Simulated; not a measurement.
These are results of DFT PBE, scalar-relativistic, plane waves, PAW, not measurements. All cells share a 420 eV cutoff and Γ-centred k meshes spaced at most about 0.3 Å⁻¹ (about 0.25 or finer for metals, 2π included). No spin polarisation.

All energies are static (0 K, no zero-point motion).

Compare these two cells of SnSe, each relaxed at this level.

A.

```xyz
4
Lattice="4.1792 0.0000 0.0000 -2.0896 3.6193 0.0000 0.0000 0.0000 7.4905" Properties=species:S:1:pos:R:3 pbc="T T T"
Sn    0.0000    0.0000    0.0000
Sn    0.0000    0.0000    3.7453
Se    0.0000    2.4129    1.8726
Se    2.0896    1.2064    5.6179
```

B.

```xyz
2
Lattice="0.0000 3.0308 3.0308 3.0308 0.0000 3.0308 3.0308 3.0308 0.0000" Properties=species:S:1:pos:R:3 pbc="T T T"
Sn    0.0000    0.0000    0.0000
Se    3.0308    3.0308    3.0308
```

Question: Which is lower in energy, and by how much?

Answer: B is lower, by 61 meV/atom. A has the nickel arsenide type, space group P6_3/mmc (No. 194), 28.3 Å³/atom and no gap on its mesh; B has the rock salt type, space group Fm-3m (No. 225), 27.8 Å³/atom and a gap of 0.49 eV. In A, Sn has 6 Se at 3.05 Å; Se has 6 Sn at 3.05 Å. In B, Sn has 6 Se at 3.03 Å; around Se lie 6 Sn at 3.03 Å. Origin: A, invented; B, reached from a cell as deposited in COD, among other starts. The lowest form computed isn't among them: it has the GeS type, space group Pnma (No. 62), 28.3 Å³/atom, is reached from a Materials Project cell and lies 5 meV/atom below the best shown.

Kohn–Sham gaps at this level usually fall short of measured ones. The zero gap of P6_3/mmc may come from the functional, which often closes small gaps. Cells relaxed within their symmetry can be saddle points. Some structure types and database cells were kept out of the candidates from the start, so a known form may be missing.

Rock salt is favoured over the nickel arsenide type even though Sn has six Se neighbours at nearly equal distances in both, so the preference probably lies in how the octahedra connect and in the surroundings of Se. In rock salt they share edges, and straight Sn–Se–Sn lines suit σ bonding through the p orbitals of both elements. In the nickel arsenide type they share faces along c, which brings Sn atoms closer together, while the trigonal prism around Se interrupts those lines. The resulting Sn–Sn repulsion and overlap probably raise the energy and broaden the bands, consistent with the missing gap.

The Sn 5s lone pair doesn't separate the two, since both hold Sn at an inversion centre, where on-site s–p mixing is forbidden. The GeS type lifts that restriction, and its place below rock salt agrees with the known ambient form of SnSe. The margin of 5 meV/atom is small enough that another functional could reverse it. The gap in rock salt doesn't by itself reveal the band order, so it can't settle the topological character.
